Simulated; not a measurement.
Input and command of a calculation (plane waves; scalar-relativistic PAW potentials unless the input names others):

```yaml
crystal:
  lattice:
    - [-1.726970145, 1.695771315, 3.054946376]
    - [1.377092145, -1.695771315, 2.864056376]
    - [1.726970145, 1.695771315, -3.054946376]
  atoms:
    - { symbol: SNx, position: [0.0, 0.0, 0.0] }
basis:
  ecutwfc: 420
kpoints:
  mp_grid: { grid: [16, 16, 16] }
hamiltonian:
  xc: pbe
scf:
  occupations: { method: gaussian, width: 0.1 }
  max_iter: 75
output:
  forces: true
  eigenvalues: true
  stress: true
```

```bash
dft run input.yaml --threads 1 --pin off --max-ram 1331MiB --backend cpu --events-out ev --progress --plain --runs-dir out
```

**Question.** What is wrong with this input?

**Answer.** The program refuses it, because of an unknown element (crystal.atoms[0].symbol: "Sn" → "SNx"). With the sound run's settings it is accepted.

Abridged log:
```
Error: YAML parse error: error: line 7 column 17: `SNx` is not an element symbol (H … Og, case-exact)
 --> <input>:7:17
  |
5 |     - [1.726970145, 1.695771315, -3.054946376]
6 |   atoms:
7 |     - { symbol: SNx, position: [0.0, 0.0, 0.0] }
  |                 ^ `SNx` is not an element symbol (H … Og, case-exact)
8 | basis:
9 |   ecutwfc: 420
  |
```